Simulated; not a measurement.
Ge (Fd-3m), two-dimensional strain map

All numbers below come from DFT PBEsol, scalar-relativistic, plane waves, PAW. The runs took a 420 eV cutoff, a Γ-centred 18×18×18 mesh and Gaussian smearing (0.15 eV). No spin polarisation. Energies are free energies at this smearing, counted from the undisturbed cell; pressure is positive in compression.

The starting cell (relaxed at this level):

```
Ge
1.0
     0.00000    2.83788    2.83788
     2.83788    0.00000    2.83788
     2.83788    2.83788    0.00000
Ge
2
Direct
  0.50000 0.50000 0.50000
  0.75000 0.75000 0.75000
```

The cell is strained by p along both x and y and by q along z, fractional coordinates fixed. Points are written (p, q).

p was sampled at -0.030, -0.015, 0.000, 0.015, 0.030 and q at -0.030, -0.015, 0.000, 0.015, 0.030.

Task: Where on the computed points is the energy highest, and how high?

Result: At (-0.030, -0.030): 43.8 meV/atom.

Task: Away from (0, 0), which computed point is lowest?

Result: (0.000, 0.015): 1.8 meV/atom.

The map, in meV/atom:

```
 p \ q  -0.030  -0.015  0.000  0.015  0.030
-0.030    43.8    30.7   22.1   17.9   17.8
-0.015    19.5    10.3    5.3    4.3    7.1
 0.000     7.6     1.9    0.0    1.8    7.1
 0.015     6.5     3.9    4.8    9.1   16.6
 0.030    15.0    15.2   18.6   25.2   34.6
```

Time and hardware: 25 of the runs behind this (PBEsol single point; inputs of 2 atoms) needed 3.6 to 16 s of wall time each (median 11 s), on 1 to 2 threads of Arm Neoverse V2. Launch command of the longest: `dft run input.yaml --threads 2 --pin off --max-ram 5120MiB --backend cpu --events-out ev --progress --plain --runs-dir out`. The hosts were shared, so the times are rough. The program was a development build.
